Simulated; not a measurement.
# Pb₂Au: settings compared

The command:

```bash
dft run input.yaml --threads 1 --pin off --max-ram 2560MiB --backend cpu --events-out ev --progress --plain --runs-dir out
```

input.yaml:

```yaml
crystal:
  lattice:
    - [-3.65262773, 3.65262773, 2.82016838]
    - [3.65262773, -3.65262773, 2.82016838]
    - [3.65262773, 3.65262773, -2.82016838]
  atoms:
    - { symbol: Au, position: [0.25, 0.25, 0.0] }
    - { symbol: Au, position: [0.75, 0.75, 0.0] }
    - { symbol: Pb, position: [0.667, 0.167, 0.834] }
    - { symbol: Pb, position: [0.167, 0.333, 0.5] }
    - { symbol: Pb, position: [0.333, 0.833, 0.166] }
    - { symbol: Pb, position: [0.833, 0.667, 0.5] }
  symmetry: { tolerance: 0.0003 }
kpoints:
  mp_grid: { grid: [4, 4, 4], shift: [0, 0, 0] }
magnetization:
  spin_polarized: false
scf:
  occupations: { method: fermi_dirac }
hamiltonian:
  pseudopotentials: { kind: paw }
  xc: pbe
basis:
  ecutwfc: 420
output:
  forces: true
  stress: true
  eigenvalues: true
  write_density: true
  write_potential: true
  elf: true
  volumetric_format: npy
```

Origin of the cell: a database entry, scaled a little.

The smearing width isn't typed, so it takes its default of 0.1 eV.

Output of this run (shortened):

```
SCF iter   1: F=—  HF=-73924.581101 eV  Δρ=2.02e-3  dr2=1.24e-2  defer=7
SCF iter   2: F=—  HF=-73924.581393 eV  Δρ=9.89e-4  dr2=2.98e-3  defer=5
SCF iter   3: F=—  HF=-73924.581160 eV  Δρ=4.23e-4  dr2=6.11e-4  defer=5
SCF iter   4: F=—  HF=-73924.581092 eV  Δρ=1.00e-4  dr2=2.17e-5  defer=5
SCF iter   5: F=—  HF=-73924.581086 eV  Δρ=3.21e-5  dr2=2.80e-6  defer=5
SCF iter   6: F=—  HF=-73924.581085 eV  Δρ=7.83e-6  dr2=1.23e-7  defer=5
SCF iter   7: F=-73924.581085 eV  HF=-73924.581085 eV  Δρ=2.93e-6  dr2=1.65e-8
SCF 1 converged in 7 iterations: F = -73924.581085 eV  dr2 = 1.65e-8
SCF converged after 7 iterations
Free energy (F): -73924.581085 eV
Harris-Foulkes:  -73924.581085 eV  (|F-HF|=9.63e-9)
Internal energy: -73924.489052 eV  (E = F + TS)
E sigma→0 (E₀):  -73924.535069 eV
Entropy (-TS):   -0.092033 eV (-15.339 meV/atom)
Fermi energy:    13.652267 eV
--- Per-component energies (eV) ---
  E_band       = -689.748988
  E_kinetic    = 2371.589856
  E_local      = -9041.719570  (includes V_loc(G=0)·N_el)
  E_nonlocal   = 1544.961409
  E_hartree    = 3791.923863
  E_xc         = -1342.185444
  E_vxc        = -1084.589355  (∫ρ·V_xc dr)
  E_paw        = -61036.386137  (= ΣΔE_a)
  E_vpaw       = -2063.847535  (= ΣTr[D̂ρ^β])
  E_aug_tail   = 0.002970  (compensation charges beyond the density's cutoff)
  E_ewald      = -10212.675999
  E_smearing   = -0.092033  (= −TS)
  Σ components = -73924.581085   (vs F -73924.581085, Δ=0.00e0)
--- Forces (eV/Å), atoms counted from 1 ---
  atom   1  Au    -0.000000     0.000000     0.000000
  atom   2  Au     0.000000     0.000000     0.000000
  atom   3  Pb    -0.401317    -0.401317     0.000000
  atom   4  Pb     0.401317    -0.401317    -0.000000
  atom   5  Pb     0.401317     0.401317     0.000000
  atom   6  Pb    -0.401317     0.401317    -0.000000
  max |Σ_I F_I| component: 5.55e-17 eV/Å
--- Stress (GPa, compression-positive) ---
        5.570571      -0.000000       0.000000
       -0.000000       5.570571       0.000000
       -0.000000       0.000000       6.527903
  P = ⅓ Tr σ = 5.8897 GPa (58.897 kbar)
```

The same input was run again with these changes:

1. `kpoints.mp_grid.shift` [0, 0, 0] → [0.5, 0.5, 0.5]; `basis.xc_grid` default → 2
2. `basis.ecutrho_ratio` default → 8; `hamiltonian.xc` pbe → r2scan; `hamiltonian.pseudopotentials` { kind: paw } → { kind: nc, accuracy: standard }
3. `scf.eigensolver.kind` default → davidson; `basis.precision` default → f64
4. `hamiltonian.xc` pbe → b3-lyp; `scf.max_iter` default → 60

| run | end | SCF iterations | P (GPa) | max force component (eV/Å) | moment (μB) | ΔE(σ→0) (meV/atom) |
| --- | --- | --- | --- | --- | --- | --- |
| base | converged | 7 | 5.89 | 0.401 | – | 0 |
| 1 | converged | 7 | 6.22 | 0.371 | – | 19.84 |
| 2 | converged | 10 | 2.14 | 0.329 | – | – |
| 3 | converged | 7 | 5.89 | 0.401 | – | 0.00 |
| 4 | input refused | 0 | – | – | – | – |

Energies are compared only where functional, datasets, charge and starting cell are the same.

Caveats of the base run: no spin-orbit coupling, though heavy elements are present; the k mesh is coarse if the cell is a metal.

Run 2: the cutoff lies below the datasets' advice; the norm-conserving files were made for PBE, not for this functional.

The base run took 5 s on 1 thread of Intel(R) Xeon(R) 6975P-C (Granite Rapids) (shared host), peak memory 0.48 GiB, from the program's own first density.
